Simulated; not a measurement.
Here is a calculation.

The input run.py:

```python
import json

import ase.io
import numpy as np
import spglib
from ase.calculators.calculator import CalculationFailed, Calculator
from ase.stress import full_3x3_to_voigt_6_stress
from ase.units import GPa
from ase.eos import EquationOfState

import dft as az

class DftCalculator(Calculator):
    implemented_properties = ["energy", "free_energy", "forces", "stress", "magmom"]

    def calculate(self, atoms, properties, system_changes):
        super().calculate(atoms, properties, system_changes)
        structure = atoms.copy()
        structure.set_constraint()
        structure.set_momenta(None)
        structure.set_masses(None)
        outcome = (
            az.Crystal.from_ase(structure)
            .calculation()
            .basis(xc_grid=2)
            .kpoints(11, 11, 11)
            .functional(exchange="b88", correlation="pbe", dispersion="d3bj")
            .pseudopotentials(kind="paw", source="jth")
            .scf(tolerance=2e-10)
            .occupations(method="methfessel_paxton", width=0.01)
            .forces()
            .stress()
            .run(threads=2)
        )
        if not outcome.report["converged"]:
            raise CalculationFailed("SCF not converged")
        report = outcome.report
        self.results = {
            "free_energy": report["lagrangian_ev"],
            "energy": report["lagrangian_ev"],
            "forces": np.array(report["forces_ev_ang"]),
            "stress": -GPa * full_3x3_to_voigt_6_stress(report["stress_gpa"]),
            "magmom": report["magnetization_mub"],
        }

np.set_printoptions(precision=5, suppress=True, linewidth=110)
atoms = ase.io.read("Ti.cif")
cell, frac, numbers = spglib.find_primitive((atoms.cell[:], atoms.get_scaled_positions(), atoms.numbers), symprec=1e-5)
atoms = ase.Atoms(numbers, cell=cell, scaled_positions=frac, pbc=True)
atoms.calc = DftCalculator()
cell = atoms.cell.copy()
volumes, energies = [], []
for x in (0.94, 0.96, 0.98, 1.0, 1.02, 1.04, 1.06):
    atoms.set_cell(cell * x ** (1 / 3), scale_atoms=True)
    volumes.append(atoms.get_volume() / len(atoms))
    energies.append(atoms.get_potential_energy() / len(atoms))
    print(f"x {x:.2f}  V = {volumes[-1]:.4f} A^3/atom  E = {energies[-1]:.6f} eV/atom  P = {-atoms.get_stress()[:3].mean() / GPa:.3f} GPa")
v0, e0, b0 = EquationOfState(volumes, energies, eos="vinet").fit()
print(f"V0 = {v0:.4f} A^3/atom, E0 = {e0:.6f} eV/atom, B0 = {b0 / GPa:.2f} GPa")
```

The input Ti.cif:

```cif
data_Ti
_cell_length_a 3.28200000
_cell_length_b 3.28200000
_cell_length_c 3.28200000
_cell_angle_alpha 90.00000000
_cell_angle_beta 90.00000000
_cell_angle_gamma 90.00000000
_space_group_name_H-M_alt 'Im-3m'
_space_group_name_Hall '-I 4 2 3'
_space_group_IT_number 229
loop_
_space_group_symop_operation_xyz
'x,y,z'
'-x,-y,-z'
'-y,x,z'
'y,-x,-z'
'-x,-y,z'
'x,y,-z'
'y,-x,z'
'-y,x,-z'
'x,-y,-z'
'-x,y,z'
'-y,-x,-z'
'y,x,z'
'-x,y,-z'
'x,-y,z'
'y,x,-z'
'-y,-x,z'
'z,x,y'
'-z,-x,-y'
'z,-y,x'
'-z,y,-x'
'z,-x,-y'
'-z,x,y'
'z,y,-x'
'-z,-y,x'
'-z,x,-y'
'z,-x,y'
'-z,-y,-x'
'z,y,x'
'-z,-x,y'
'z,x,-y'
'-z,y,x'
'z,-y,-x'
'y,z,x'
'-y,-z,-x'
'x,z,-y'
'-x,-z,y'
'-y,z,-x'
'y,-z,x'
'-x,z,y'
'x,-z,-y'
'-y,-z,x'
'y,z,-x'
'-x,-z,-y'
'x,z,y'
'y,-z,-x'
'-y,z,x'
'x,-z,y'
'-x,z,-y'
'x+1/2,y+1/2,z+1/2'
'-x+1/2,-y+1/2,-z+1/2'
'-y+1/2,x+1/2,z+1/2'
'y+1/2,-x+1/2,-z+1/2'
'-x+1/2,-y+1/2,z+1/2'
'x+1/2,y+1/2,-z+1/2'
'y+1/2,-x+1/2,z+1/2'
'-y+1/2,x+1/2,-z+1/2'
'x+1/2,-y+1/2,-z+1/2'
'-x+1/2,y+1/2,z+1/2'
'-y+1/2,-x+1/2,-z+1/2'
'y+1/2,x+1/2,z+1/2'
'-x+1/2,y+1/2,-z+1/2'
'x+1/2,-y+1/2,z+1/2'
'y+1/2,x+1/2,-z+1/2'
'-y+1/2,-x+1/2,z+1/2'
'z+1/2,x+1/2,y+1/2'
'-z+1/2,-x+1/2,-y+1/2'
'z+1/2,-y+1/2,x+1/2'
'-z+1/2,y+1/2,-x+1/2'
'z+1/2,-x+1/2,-y+1/2'
'-z+1/2,x+1/2,y+1/2'
'z+1/2,y+1/2,-x+1/2'
'-z+1/2,-y+1/2,x+1/2'
'-z+1/2,x+1/2,-y+1/2'
'z+1/2,-x+1/2,y+1/2'
'-z+1/2,-y+1/2,-x+1/2'
'z+1/2,y+1/2,x+1/2'
'-z+1/2,-x+1/2,y+1/2'
'z+1/2,x+1/2,-y+1/2'
'-z+1/2,y+1/2,x+1/2'
'z+1/2,-y+1/2,-x+1/2'
'y+1/2,z+1/2,x+1/2'
'-y+1/2,-z+1/2,-x+1/2'
'x+1/2,z+1/2,-y+1/2'
'-x+1/2,-z+1/2,y+1/2'
'-y+1/2,z+1/2,-x+1/2'
'y+1/2,-z+1/2,x+1/2'
'-x+1/2,z+1/2,y+1/2'
'x+1/2,-z+1/2,-y+1/2'
'-y+1/2,-z+1/2,x+1/2'
'y+1/2,z+1/2,-x+1/2'
'-x+1/2,-z+1/2,-y+1/2'
'x+1/2,z+1/2,y+1/2'
'y+1/2,-z+1/2,-x+1/2'
'-y+1/2,z+1/2,x+1/2'
'x+1/2,-z+1/2,y+1/2'
'-x+1/2,z+1/2,-y+1/2'
loop_
_atom_site_label
_atom_site_type_symbol
_atom_site_symmetry_multiplicity
_atom_site_Wyckoff_symbol
_atom_site_fract_x
_atom_site_fract_y
_atom_site_fract_z
_atom_site_occupancy
Ti1 Ti 2 a 0.0000000000 0.0000000000 0.0000000000 1
```

Potentials or basis: JTH PAW.

Command:

```bash
$ python run.py
```

Task: Predict the bulk modulus.

Result: 150 GPa (rough).

Task: Predict the equilibrium volume.

Result: 15.11 Å³/atom (rough: see the caveat).

Energy against volume, from the lowest point:
```csv
volume (Å³/atom),energy (meV/atom)
16.616,0.00
16.969,27.37
17.323,58.42
17.676,92.92
18.030,130.52
18.383,170.56
18.737,212.82
```

Caveat: the potentials were made for another functional, which shifts forces and pressure; the minimum lies near or beyond the end of the volumes run; the dispersion damping was fitted for another functional or another form of the correction; the thresholds are loose for stress.

Run time: the BPBE+D3(BJ) equation of state behind this took 11 s of wall time on 2 threads of Arm Neoverse V2. The host was shared, and the program was a development build.
